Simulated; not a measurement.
## As2O5: field gradients at two levels of theory

Cell: a Materials Project structure (computed, not necessarily an observed phase).

```yaml
crystal:
  lattice:
    - [8.61842, 0.00000, 0.00000]
    - [0.00000, 8.61842, 0.00000]
    - [0.00000, 0.00000, 4.63387]
  atoms:
    - { symbol: As, position: [0.59788, 0.59788, 0.50000] }
    - { symbol: As, position: [0.21587, 0.21587, 0.50000] }
    - { symbol: As, position: [0.78413, 0.78413, 0.00000] }
    - { symbol: As, position: [0.71587, 0.28413, 0.75000] }
    - { symbol: As, position: [0.90212, 0.09788, 0.25000] }
    - { symbol: As, position: [0.40212, 0.40212, 0.00000] }
    - { symbol: As, position: [0.28413, 0.71587, 0.25000] }
    - { symbol: As, position: [0.09788, 0.90212, 0.75000] }
    - { symbol: O, position: [0.75532, 0.97643, 0.07395] }
    - { symbol: O, position: [0.24468, 0.02357, 0.57395] }
    - { symbol: O, position: [0.34504, 0.23564, 0.22962] }
    - { symbol: O, position: [0.44405, 0.55595, 0.75000] }
    - { symbol: O, position: [0.94405, 0.94405, 0.50000] }
    - { symbol: O, position: [0.76436, 0.65496, 0.27038] }
    - { symbol: O, position: [0.55595, 0.44405, 0.25000] }
    - { symbol: O, position: [0.47643, 0.74468, 0.32395] }
    - { symbol: O, position: [0.26436, 0.84504, 0.97962] }
    - { symbol: O, position: [0.73564, 0.15496, 0.47962] }
    - { symbol: O, position: [0.74468, 0.47643, 0.67605] }
    - { symbol: O, position: [0.05595, 0.05595, 0.00000] }
    - { symbol: O, position: [0.23564, 0.34504, 0.77038] }
    - { symbol: O, position: [0.84504, 0.26436, 0.02038] }
    - { symbol: O, position: [0.02357, 0.24468, 0.42605] }
    - { symbol: O, position: [0.65496, 0.76436, 0.72962] }
    - { symbol: O, position: [0.15496, 0.73564, 0.52038] }
    - { symbol: O, position: [0.52357, 0.25532, 0.82395] }
    - { symbol: O, position: [0.25532, 0.52357, 0.17605] }
    - { symbol: O, position: [0.97643, 0.75532, 0.92605] }
```

Sites (sets of like atoms) are named by element and the number of their first atom in this list.

First run. All values are calculated (DFT, PBE, plane waves and PAW, scalar-relativistic, 420 eV cutoff, Γ-centred 3×3×5 k-points, Fermi–Dirac smearing 0.02 eV), not measured.

```json
{"site": "As1", "atom": "1", "V_zz (10²¹ V/m²)": "1.99", "η": "0.75"}
{"site": "As2", "atom": "2", "V_zz (10²¹ V/m²)": "4.44", "η": "0.46"}
{"site": "O9", "atom": "9", "V_zz (10²¹ V/m²)": "14.65", "η": "0.73"}
{"site": "O11", "atom": "11", "V_zz (10²¹ V/m²)": "15.98", "η": "0.58"}
{"site": "O12", "atom": "12", "V_zz (10²¹ V/m²)": "15.83", "η": "0.60"}
```

Second run. The same atoms and settings, except that the functional is r2SCAN and the cutoff is 500 eV.

Task: What does the second run give?

Result: 

```json
{"site": "As1", "atom": "1", "V_zz": "2.02", "η": "0.73", "change of V_zz": "+0.03"}
{"site": "As2", "atom": "2", "V_zz": "4.70", "η": "0.46", "change of V_zz": "+0.26"}
{"site": "O9", "atom": "9", "V_zz": "14.91", "η": "0.73", "change of V_zz": "+0.26"}
{"site": "O11", "atom": "11", "V_zz": "16.27", "η": "0.58", "change of V_zz": "+0.29"}
{"site": "O12", "atom": "12", "V_zz": "16.17", "η": "0.60", "change of V_zz": "+0.34"}
```

The largest change of V_zz is on O12, from 15.83 to 16.17. In per cent, |V_zz| changes by +1 to +6 on As, +2 on O (all sites that start above 0.5).

For the first run: At this cell the PBE pressure is 7 GPa, so with PBE the cell would grow if it were relaxed. The entry's cell may itself be off. The largest force is 0.5 eV/Å, so the atoms aren't at the calculated equilibrium and relaxing them would move these values.
For the second run: The largest force is 0.3 eV/Å, so the atoms aren't at the calculated equilibrium and relaxing them would move these values.

Cost: of two timed runs behind this (inputs of 28 atoms), the shorter took 42 s of wall time and the longer 72 s, on one thread of Intel Xeon 6975P-C (Granite Rapids). Launch command: `dft run input.yaml --threads 1 --pin off --max-ram 2560MiB --backend cpu --events-out ev --progress --plain --runs-dir out`. The hosts were shared, so the times are rough. The program was a development build.
